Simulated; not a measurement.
**ZrO2 (P2_1/c): a vacancy on Zr**

One table from this session's results is given with a row withheld; the runs are named, their logs left out.

Program: an electronic-structure code. Level of theory: DFT PBEsol, scalar-relativistic, plane waves, PAW. These are calculated values, not measurements.

4 further runs of the same task are left out: 4 set aside as unsound or not needed.

### The starting structure

The cell holds 23 atoms (O16Zr7): a = 6.728 Å, b = 7.311 Å, c = 7.311 Å, α = 90.92°, β = 116.26°, γ = 116.26°.

The coordinates of this cell stand in the input of its own run.

The host was relaxed before at PBEsol: a = 5.128 Å, b = 5.211 Å, c = 5.295 Å, α = 90.00°, β = 99.62°, γ = 90.00° (conventional cell), 11.628 Å³/atom.

Places, in fractions of the supercell: a vacancy on Zr at (0.791, 0.012, 0.056). Its neighbours start displaced at random by about 0.03 Å.

The first run:

Contents of input.yaml:

```yaml
crystal:
  lattice:
    - [5.128211332, 0.0, -0.0073772858]
    - [0.0, 5.2112573427, 0.0]
    - [-0.8770211244, 0.0, 5.222336895]
  atoms:
    - { symbol: Zr, position: [0.7228106425, 0.9567564907, 0.7906128987] }
    - { symbol: Zr, position: [0.7228106425, 0.5432435093, 0.2906128987] }
    - { symbol: Zr, position: [0.2771893575, 0.4567564907, 0.7093871013] }
    - { symbol: Zr, position: [0.2771893575, 0.0432435093, 0.2093871013] }
    - { symbol: O, position: [0.0700263092, 0.1634336926, 0.8412523192] }
    - { symbol: O, position: [0.0700263092, 0.3365663074, 0.3412523192] }
    - { symbol: O, position: [0.5513853935, 0.2577270975, 0.0203441721] }
    - { symbol: O, position: [0.4486146065, 0.7577270975, 0.4796558279] }
    - { symbol: O, position: [0.5513853935, 0.2422729025, 0.5203441721] }
    - { symbol: O, position: [0.4486146065, 0.7422729025, 0.9796558279] }
    - { symbol: O, position: [0.9299736908, 0.6634336926, 0.6587476808] }
    - { symbol: O, position: [0.9299736908, 0.8365663074, 0.1587476808] }
basis:
  ecutwfc: 420
  xc_grid: 2
kpoints:
  mp_grid: { grid: [4, 4, 4] }
  band_path: { path: [VBM, CBM], npoints: 2 }
hamiltonian:
  xc: pbesol
scf:
  occupations: { method: gaussian, width: 0.02 }
output:
  forces: true
  stress: true
  eigenvalues: true
```

The run is started by

```
> dft run input.yaml --threads 8 --pin off --max-ram 16384MiB --backend cpu --events-out ev --progress --plain --runs-dir out
```

Among the steps run: Band edges of the host over the zone; Dielectric tensors of the host, without U; The perfect crystal in the supercell of 24 atoms; Charge 0, atoms relaxed; More of the same log: V_Zr, charge +0, atoms relaxed at the host's cell; Charge -1, atoms relaxed; More of the same log: V_Zr, charge -1, atoms relaxed at the host's cell; Charge -4, atoms relaxed.

One table of the session follows, with a row left open; its other results are not shown here.

It belongs to the step «How the shell moved». 

| state | cell moment (μB) |
| --- | --- |
| ideal sites | 0.00 |
| charge 0 | 4.00 |
| charge -1 | ? |
| charge -4 | 0.00 |

Q: Estimate the row for charge -1 from the others.

The run gave: cell moment (μB): 3.00. In the column «cell moment (μB)» it lies between charge -4 (0.00) and charge 0 (4.00).

To keep in mind: The program doubts the potential alignment. Warnings in the runs' records: seeded moment not kept.

Run times: 7 of the runs behind this took 2.2 s to 2.7 min of wall time each (median 38 s), on 8 threads of Arm Neoverse V1. Among them: PBEsol single point (24 atoms), 2.2 s; PBEsol cell relaxation (12 atoms), 26 s; PBEsol relaxation (3 runs, 23 atoms), 38 s to 2.7 min each; PBEsol phonon run, 1.9 min. The times give a sense of scale, and aren't a controlled comparison. The machines were shared, so the times are rough. The program was a development build.
